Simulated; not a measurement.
# Na2S (P6_3/mmc): exact exchange against the cheap answer (a further series)

How far do hybrid functionals move Na2S (P6_3/mmc) from its cheap description, and at what price?

Computed with the unnamed code (DFT at several levels, plane waves, PAW, unless a step's input says otherwise).

1 further run of the same task is left out (it didn't finish). Runs told in other sessions of the task aren't counted.

## Step 1: Starting point

Symmetry: P6_3/mmc, No. 194, hexagonal system. Conventional cell: a = 4.439 Å, b = 4.439 Å, c = 5.784 Å, α = 90.00°, β = 90.00°, γ = 120.00°. Around Na (site symmetry -3m) lie 8 Na at 2.89 to 2.94 Å and 6 S at 2.94 Å. Na (site symmetry -6m2) has 5 S at 2.56 to 2.89 Å and 6 Na at 2.94 Å in its first shell of neighbours. S (site symmetry -6m2) is surrounded by 11 Na at 2.56 to 2.94 Å.

Structure file:

```xyz
6
Lattice="4.4387 0.0000 0.0000 -2.2193 3.8440 0.0000 0.0000 0.0000 5.7842" Properties=species:S:1:pos:R:3 pbc="T T T"
Na    0.0000    0.0000    0.0000
Na    0.0000    0.0000    2.8921
Na    0.0000    2.5627    4.3381
Na    2.2193    1.2813    1.4460
S     0.0000    2.5627    1.4460
S     2.2193    1.2813    4.3381
```

At PBE, an earlier run found 10.52 GPa for this cell of 16.449 Å³/atom (6×6×4 mesh), mesh gap 2.46 eV. The cell is compressed at this level.

The cell stays fixed from here on.

Levels to run, all on a 4×4×2 mesh: HSE06; r²SCAN50. Hardware: 4 threads of Arm Neoverse V1, shared host.

An earlier series ran PBE on this mesh: volume 16.449 Å³/atom, pressure 10.51 GPa, mesh gap 2.46 eV.

## Step 2: HSE06

input.yaml

```yaml
crystal:
  lattice:
    - [4.4386880047, 0.0, 0.0]
    - [-2.2193440023, 3.8440165716, 0.0]
    - [0.0, 0.0, 5.7841544225]
  atoms:
    - { symbol: Na, position: [0.0, 0.0, 0.0] }
    - { symbol: Na, position: [0.0, 0.0, 0.5] }
    - { symbol: Na, position: [0.3333333333, 0.6666666667, 0.75] }
    - { symbol: Na, position: [0.6666666667, 0.3333333333, 0.25] }
    - { symbol: S, position: [0.3333333333, 0.6666666667, 0.25] }
    - { symbol: S, position: [0.6666666667, 0.3333333333, 0.75] }
basis:
  ecutwfc: 420
  ecutrho_ratio: 4
kpoints:
  mp_grid: { grid: [4, 4, 2] }
hamiltonian:
  xc: hse06
scf:
  occupations: { method: gaussian, width: 0.05 }
  n_extra_bands: 15
output:
  forces: true
  stress: true
  eigenvalues: true
  populations: true
  dos: { projected: true, de: 0.02 }
```

Command:

```sh
> dft run input.yaml --threads 4 --pin off --max-ram 8192MiB --backend cpu --events-out ev --progress --plain --runs-dir out
```

What it wrote:

```text
Warning: output.stress: scf.convergence.dr2_threshold = 1e-7 eV (the SCF's general default) is looser than the 6e-10 eV advised for a printed stress (1e-10 eV for each atom of the cell: 6). What an SCF threshold leaves in a stress goes as its square root, and in the free energy as the threshold itself, and one threshold admits the most on a small cell: of the crystals measured, under no hybrid functional and no lock of the moments, on runs that ended without the residual-converged pass, on stresses that held no estimate of that error, the worst erred by over 100 MPa in a component at 1e-7 eV an atom and by under 5 at 1e-10. Set scf.convergence.dr2_threshold to 6e-10 eV or tighter. The threshold is an SCF's pass mark: one that does not reach it within its budget of iterations ends unconverged, or closes short of it on a stop that the run arms, and scf.convergence.dr2_threshold's page says what that costs each kind of run
Warning: output.stress: scf.exx.energy_threshold = 1e-6 eV is looser than the 6e-8 eV advised for a stress under a hybrid functional (1e-8 eV for each atom of the cell: 6). Every SCF of the exchange loop can meet its threshold on dr2 while the loop round them stops early: no threshold on dr2 bounds what that leaves in the stress. Set scf.exx.energy_threshold to 6e-8 eV or tighter. The threshold is the loop's pass mark: a loop that does not reach it within its budget of cycles ends unconverged, and scf.exx.energy_threshold's page has the law
Warning: RAYON_NUM_THREADS=4 ignored (pool sized by the plan → 4); use --threads N
scf.n_extra_bands = 15 over 24 filled bands (N_el = 48.0): the run solves 39 bands
Engine: dft, aarch64-unknown-linux-gnu
Pseudopotentials: kind: paw
Pseudopotential: Na, paw, valence charge 9, recommended cutoff 420 eV (normal), Na.paw
Pseudopotential: S, paw, valence charge 6, recommended cutoff 420 eV (normal), S.paw
Functional definition: HSE06
  parameter a = 0.25
  parameter omega = 0.11/bohr
  exchange = pbe_x - a*pbe_x_sr(omega) + a*exact_x_sr(omega)
  correlation = pbe_c
Crystal: 6 atoms, lattice volume = 98.692 Å³
Basis set: ecut = 420 eV, 1945 PW (Γ), exchange–correlation on 60×60×80 points (8 copies of the dense FFT grid, shifted against one another)
Bands: 39, of which v1, the nominal top of the filled ones, is band 24 counted from 1 (23 counted from 0)
Symmetry: 24 space group operations
Space group: P63/mmc (ITA 194), of the structure as read, at distance tolerance 4.6e-5 Å
k-points: 8 of 32
Non-local potential: Na, projectors of the file, l = 0: 3, l = 1: 2, l = 2: 1
Non-local potential: S, projectors of the file, l = 0: 2, l = 1: 2, l = 2: 2
PAW form: soft (Blöchl's): semilocal exchange-correlation on the pseudo side does not see the compensation charge
PAW frozen core: Na, regenerated for the run's functional, and the local potential with it (the file was generated under x = pbe(κ = 0.804, μ = 0.2195149727645171), c = pbe(β = 0.06672455060314922))
PAW frozen core: S, regenerated for the run's functional, and the local potential with it (the file was generated under x = pbe(κ = 0.804, μ = 0.2195149727645171), c = pbe(β = 0.06672455060314922))
PAW one-centre angular grid: Na, 110 points (default); XC on 96 Gauss nodes
PAW one-centre angular grid: S, 110 points (default); XC on 64 Gauss nodes
Initial density: superposition of atomic densities (neutral atoms: chi_scale 0, normalization atom), corrected by the library's trained network
Initial wavefunctions: pseudopotential atomic-orbital guess
Functional: x = pbe(κ = 0.804, μ = 0.2195149727645171), c = pbe(β = 0.06672455060314922), warm-up for x = pbe(κ = 0.804, μ = 0.2195149727645171) + 0.25 (exact − pbe) at short range (hse, ω = 0.20786987370883472 Å⁻¹), c = pbe(β = 0.06672455060314922); HSE06 as pw.x's `hse` composes it (authors' and Libxc's form: `xc: wpbeh`)
SCF iter   1: F=—  HF=-7754.974565 eV  |F-HF|=—  |Δ(HF+E_count)|=         —  Δρ=1.73e-3  dr2=5.85e-3  ethr=1.77e-3  ⟨swp⟩=9.4  Hψ=1445  notcnv=0
preconditioner: auto → none  [insulator: Δε(μ)=2.416 eV  Ē_g=13.030 eV  σ=0.050 eV  W_gap=1.00  n_scr=22 (ndim 8)  ℏωp=15.0 eV  f_vac=0.000  D(μ)=0.00/eV (n_scr^D=0)]
SCF iter   2: F=—  HF=-7754.973255 eV  |F-HF|=—  |Δ(HF+E_count)|=   1.31e-3  Δρ=6.86e-4  dr2=9.46e-4  ethr=1.22e-5  ⟨swp⟩=4.1  Hψ=641  notcnv=0  defer=1
iter 3 solved again at ethr=3.54e-8 eV; its pass at ethr=1.97e-6 eV (dr2=1.70e-5 eV) is discarded
SCF iter   3: F=-7754.973054 eV  HF=-7754.973060 eV  |F-HF|=5.93e-6  |Δ(HF+E_count)|=   1.96e-4  Δρ=1.56e-4  dr2=1.55e-5  ethr=3.54e-8  ⟨swp⟩=3.0  Hψ=1138  notcnv=0
SCF 1 stopped early in 3 iterations: F = -7754.973054 eV  dr2 = 1.55e-5
Initial density: handed on by an earlier stage of this run
Initial wavefunctions: those handed on with the density
Functional: x = pbe(κ = 0.804, μ = 0.2195149727645171) + 0.25 (exact − pbe) at short range (hse, ω = 0.20786987370883472 Å⁻¹), c = pbe(β = 0.06672455060314922); HSE06 as pw.x's `hse` composes it (authors' and Libxc's form: `xc: wpbeh`)
Exchange kernel: α = 0.2500, screened, ω = 0.2079 Å⁻¹, Wigner–Seitz truncation, v(0) = 1014.2586 eV·Å³, q-mesh 4×4×2, nearest image of the exchange supercell L = 11.57 Å, pair-density grid 24×24×30, without the augmentation charges, whose exchange is taken in its separable form by FFT convolution over the k-point mesh (sized by the pseudopotential files, 27×27×40 at the most), smooth part of the exact exchange by density-matrix convolution
Frozen-core exchange: fock
SCF iter   1: F=—  HF=-7757.087473 eV  |F-HF|=—  |Δ(HF+E_count)|=         —  Δρ=6.03e-3  dr2=1.90e-2  ethr=3.23e-7  ⟨swp⟩=8.5  Hψ=1519  notcnv=0
preconditioner: auto → none  [insulator: Δε(μ)=3.471 eV  Ē_g=14.712 eV  σ=0.050 eV  W_gap=1.00  n_scr=22 (ndim 8)  ℏωp=15.0 eV  f_vac=0.000  D(μ)=0.00/eV (n_scr^D=0)]
SCF iter   2: F=—  HF=-7757.076148 eV  |F-HF|=—  |Δ(HF+E_count)|=   1.13e-2  Δρ=1.35e-3  dr2=1.87e-3  ethr=3.23e-7  ⟨swp⟩=4.0  Hψ=859  notcnv=0
SCF iter   3: F=—  HF=-7757.081726 eV  |F-HF|=—  |Δ(HF+E_count)|=   5.58e-3  Δρ=7.94e-4  dr2=4.23e-4  ethr=3.23e-7  ⟨swp⟩=4.0  Hψ=733  notcnv=0
SCF iter   4: F=—  HF=-7757.081592 eV  |F-HF|=—  |Δ(HF+E_count)|=   1.34e-4  Δρ=1.91e-4  dr2=2.67e-5  ethr=3.23e-7  ⟨swp⟩=3.0  Hψ=635  notcnv=0
SCF iter   5: F=-7757.081596 eV  HF=-7757.081591 eV  |F-HF|=4.86e-6  |Δ(HF+E_count)|=   5.59e-7  Δρ=3.49e-5  dr2=5.01e-6  ethr=4.98e-8  ⟨swp⟩=3.1  Hψ=636  notcnv=0  defer=1
SCF 2 stopped early in 5 iterations: F = -7757.081596 eV  dr2 = 5.01e-6
hybrid outer 1: dexx = +6.208e-3 eV, tail = 3.05e-5 eV
Exchange kernel: α = 0.2500, screened, ω = 0.2079 Å⁻¹, Wigner–Seitz truncation, v(0) = 1014.2586 eV·Å³, q-mesh 4×4×2, nearest image of the exchange supercell L = 11.57 Å, pair-density grid 24×24×30, without the augmentation charges, whose exchange is taken in its separable form by FFT convolution over the k-point mesh (sized by the pseudopotential files, 27×27×40 at the most), smooth part of the exact exchange by density-matrix convolution
Frozen-core exchange: fock
SCF iter   1: F=—  HF=-7757.081413 eV  |F-HF|=—  |Δ(HF+E_count)|=         —  Δρ=5.70e-5  dr2=1.97e-6  ethr=3.18e-7  ⟨swp⟩=5.5  Hψ=811  notcnv=0
preconditioner: auto → none  [insulator: Δε(μ)=3.513 eV  Ē_g=14.723 eV  σ=0.050 eV  W_gap=1.00  n_scr=22 (ndim 8)  ℏωp=15.0 eV  f_vac=0.000  D(μ)=0.00/eV (n_scr^D=0)]
SCF iter   2: F=—  HF=-7757.081413 eV  |F-HF|=—  |Δ(HF+E_count)|=   7.09e-7  Δρ=7.37e-6  dr2=6.34e-8  ethr=3.69e-9  ⟨swp⟩=3.0  Hψ=694  notcnv=0
SCF iter   3: F=—  HF=-7757.081413 eV  |F-HF|=—  |Δ(HF+E_count)|=   4.05e-7  Δρ=5.82e-6  dr2=2.09e-8  ethr=5.03e-11  ⟨swp⟩=4.4  Hψ=879  notcnv=0  defer=2
SCF iter   4: F=-7757.081413 eV  HF=-7757.081413 eV  |F-HF|=3.47e-10  |Δ(HF+E_count)|=   1.05e-8  Δρ=7.47e-7  dr2=6.43e-10  ethr=4.15e-11  ⟨swp⟩=3.0  Hψ=656  notcnv=0
SCF 3 converged in 4 iterations: F = -7757.081413 eV  dr2 = 6.43e-10
  Residual-converged pass: ⟨swp⟩=2.6  Hψ=471  notcnv=0  max |occ|·‖R‖ = 2.4e-6 eV (tolerance 2.4e-6 eV)  dr2=6.46e-10  dr2_onsite=1.50e-10  max |Δocc| = 0.0e0
hybrid outer 2: dexx = +4.006e-7 eV, tail = 6.30e-9 eV, Δε = 3.19e-3 eV (about 6.91e-5 eV left of the loop's levels)
hybrid SCF converged: 2 outer / 9 inner (+3 warm-up), last move |dexx| = 4.01e-7 eV, tail = 6.30e-9 eV
Stability not checked: this state was not tested for a lower state beside it, because the functional holds exact exchange (a hybrid, or Hartree-Fock), whose exchange loop this test does not read (fock_operator; see scf.lower_state_search)
Free energy (F): -7757.081413 eV
Frozen-core exchange: fock
Harris-Foulkes:  -7757.081413 eV  (|F-HF|=3.47e-10)
Internal energy: -7757.081413 eV  (E = F + TS)
E sigma→0 (E₀):  -7757.081413 eV
Fermi energy:    6.929003 eV
--- Per-component energies (eV) ---
  E_band       = -881.448353
  E_kinetic    = 708.668617
  E_local      = -4946.373142  (includes V_loc(G=0)·N_el)
  E_nonlocal   = 519.493044
  E_hartree    = 1760.619172
  E_xc         = -287.137987
  E_vxc        = -307.722958  (∫ρ·V_xc dr)
  E_exx        = -195.502396  (= α·E_x^exact, valence–valence)
  E_paw        = -2128.895922  (= ΣΔE_a)
  E_vpaw       = 14.251170  (= ΣTr[D̂ρ^β])
  E_aug_tail   = -0.000114  (compensation charges beyond the density's cutoff)
  E_ewald      = -3187.630339
  E_core_change = -0.322345  (= ΣΔE_core)
  E_smearing   = -0.000000  (= −TS)
  E_closure    = 0.000000  (closes the sum)
  Σ components = -7757.081413   (vs F -7757.081413, Δ=-9.09e-13)
--- Forces (eV/Å), atoms counted from 1 ---
  atom   1  Na    -0.00000000    -0.00000000    -0.00000000
  atom   2  Na     0.00000000    -0.00000000     0.00000000
  atom   3  Na     0.00000000     0.00000000     0.00000000
  atom   4  Na    -0.00000000    -0.00000000    -0.00000000
  atom   5  S     -0.00000000    -0.00000000     0.00000000
  atom   6  S      0.00000000     0.00000000    -0.00000000
  max |Σ_I F_I| component: 2.31e-17 eV/Å
--- Stress (GPa, compression-positive) ---
        9.330004       0.000000       0.000000
       -0.000000       9.330004      -0.000000
        0.000000      -0.000000       9.633418
  P = ⅓ Tr σ = 9.4311 GPa (94.311 kbar)
--- Band table (eV; the first three rows and the last of 8) ---
  k-point 0: bands = ["-50.6833", "-50.6658", "-49.7528", "-49.7518", "-21.0123", "-20.8450", "-20.8450", "-20.8119", "-20.8119", "-20.8093", "-19.9670", "-19.9670", "-19.9513", "-19.9513", "-19.9314", "-19.9008", "-7.7310", "-6.7436", "1.8008", "3.3901", "3.3901", "4.1024", "4.1024", "5.1723", "8.6857", "10.2565", "12.6565", "12.6565", "13.5016", "13.5016", "13.7687", "13.7687", "14.0847", "16.1838", "16.1838", "16.2818", "17.6531", "20.0513", "21.7949"]
  k-point 1: bands = ["-50.6745", "-50.6745", "-49.7523", "-49.7523", "-20.9114", "-20.9114", "-20.8285", "-20.8285", "-20.8285", "-20.8285", "-19.9591", "-19.9591", "-19.9591", "-19.9591", "-19.9170", "-19.9170", "-7.2592", "-7.2592", "3.1027", "3.1027", "3.7301", "3.7301", "3.7301", "3.7301", "10.2415", "10.2415", "12.3090", "12.3090", "12.3090", "12.3090", "14.4189", "14.4189", "17.1407", "17.1407", "17.1407", "17.1407", "18.9031", "18.9031", "19.8438"]
  k-point 2: bands = ["-50.6830", "-50.6657", "-49.7528", "-49.7519", "-21.0148", "-20.8488", "-20.8479", "-20.8184", "-20.8125", "-20.8084", "-19.9671", "-19.9647", "-19.9643", "-19.9539", "-19.9232", "-19.9046", "-7.4781", "-6.7509", "2.2117", "2.5167", "3.1290", "3.2608", "4.1491", "4.6615", "10.1395", "11.0296", "12.2062", "12.7304", "12.9750", "12.9877", "13.6169", "14.7572", "15.3223", "15.8992", "17.9022", "18.6605", "19.3970", "20.3951", "20.7852"]
  k-point 7: bands = ["-50.6742", "-50.6742", "-49.7523", "-49.7523", "-20.9135", "-20.9135", "-20.8410", "-20.8410", "-20.8303", "-20.8303", "-19.9703", "-19.9703", "-19.9620", "-19.9620", "-19.9104", "-19.9104", "-6.9616", "-6.9616", "1.8459", "1.8459", "2.8790", "2.8790", "4.4123", "4.4123", "11.1809", "11.1809", "12.7176", "12.7176", "13.6594", "13.6594", "14.5505", "14.5505", "16.4503", "16.4503", "17.6661", "17.6661", "19.1359", "19.1359", "20.4431"]
--- Löwdin populations: 6 sites ---
  site symbol       q [e]
     0     Na      8.3340
     1     Na      8.3340
     2     Na      8.3472
     3     Na      8.3472
     4      S      7.2196
     5      S      7.2196
  spilling = 0.004129 (of n_electrons = 48.000000)
```

It took 9.5 s on 4 threads of Arm Neoverse V1, shared host; peak memory 0.85 GiB.

This gives: volume 16.449 Å³/atom, pressure 9.43 GPa, mesh gap 3.51 eV.

The density of states, summed over windows 1 eV wide (valence-band top at zero):

| from | to | total | S 3p | Na 3s |
| --- | --- | --- | --- | --- |
| -7 | -6 | 0.00 | 0.00 | 0.00 |
| -6 | -5 | 0.00 | 0.00 | 0.00 |
| -5 | -4 | 0.00 | 0.00 | 0.00 |
| -4 | -3 | 2.32 | 1.82 | 0.43 |
| -3 | -2 | 3.70 | 3.26 | 0.31 |
| -2 | -1 | 4.49 | 4.29 | 0.07 |
| -1 | 0 | 1.49 | 1.45 | 0.01 |
| 0 | 1 | 0.00 | 0.00 | 0.00 |
| 1 | 2 | 0.00 | 0.00 | 0.00 |
| 2 | 3 | 0.00 | 0.00 | 0.00 |
| 3 | 4 | 0.01 | 0.00 | 0.00 |
| 4 | 5 | 0.23 | 0.02 | 0.13 |
| 5 | 6 | 3.76 | 0.34 | 2.56 |
| 6 | 7 | 0.12 | 0.01 | 0.08 |

The projection uses the shells of the potentials' files: it has no valence p orbitals on Na, so such weight is missing from the shares.

(Part 1 of 2 ends here.)
